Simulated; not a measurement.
**BeF2: checking an input**

BeF2 is taken as a measured crystal structure (space group P3_121), 9 atoms in the cell. Source: COD entry 4324085; the sample's temperature and pressure aren't taken into account, and it need not be the stable phase.

These are results of a development build ahead of 0.2.0, DFT, PBE, PAW, plane waves, scalar-relativistic, not measurements.

```yaml
crystal:
  lattice:
    - [4.7389981, 0.0, 0.0]
    - [-2.36949905, 4.10409274, 0.0]
    - [0.0, 0.0, 5.1875]
  atoms:
    - { symbol: F, position: [0.4164, 0.2671, 0.21312] }
    - { symbol: F, position: [0.7329, 0.1493, 0.54645333] }
    - { symbol: F, position: [0.8507, 0.5836, 0.87978667] }
    - { symbol: F, position: [0.2671, 0.4164, 0.78688] }
    - { symbol: F, position: [0.1493, 0.7329, 0.45354667] }
    - { symbol: F, position: [0.5836, 0.8507, 0.12021333] }
    - { symbol: Be, position: [0.47, 0.0, 0.33333333] }
    - { symbol: Be, position: [0.0, 0.47, 0.66666667] }
    - { symbol: Be, position: [0.53, 0.53, 0.0] }
hamiltonian:
  xc: pbe
  pseudopotentials: { kind: paw }
basis:
  ecutwfc: 420
kpoints:
  mp_grid: { grid: [5, 5, 4] }
scf:
  occupations: { method: fermi_dirac, width: 0.03 }
  lower_state_search: "off"
  mixing: { beta: -0.3 }
output:
  forces: true
  stress: true
```

Gaps of semilocal functionals run low against measured ones.

The run was started with:
```sh
dft run input.yaml --threads 2 --pin off --max-ram 5120MiB --backend cpu --events-out ev --progress --plain --runs-dir out
```

Machine: 2 threads of Arm Neoverse V1 (shared host).

Does the program run this input?

No, it refuses it: invalid value for `scf.mixing.beta`: must be finite and in (0, 1]; got -0.3

What has to change?

The fault: negative β. The mixing step has to be positive. Without it the same cell converges in 6 iterations, with a gap of 8.52 eV on the k-mesh.
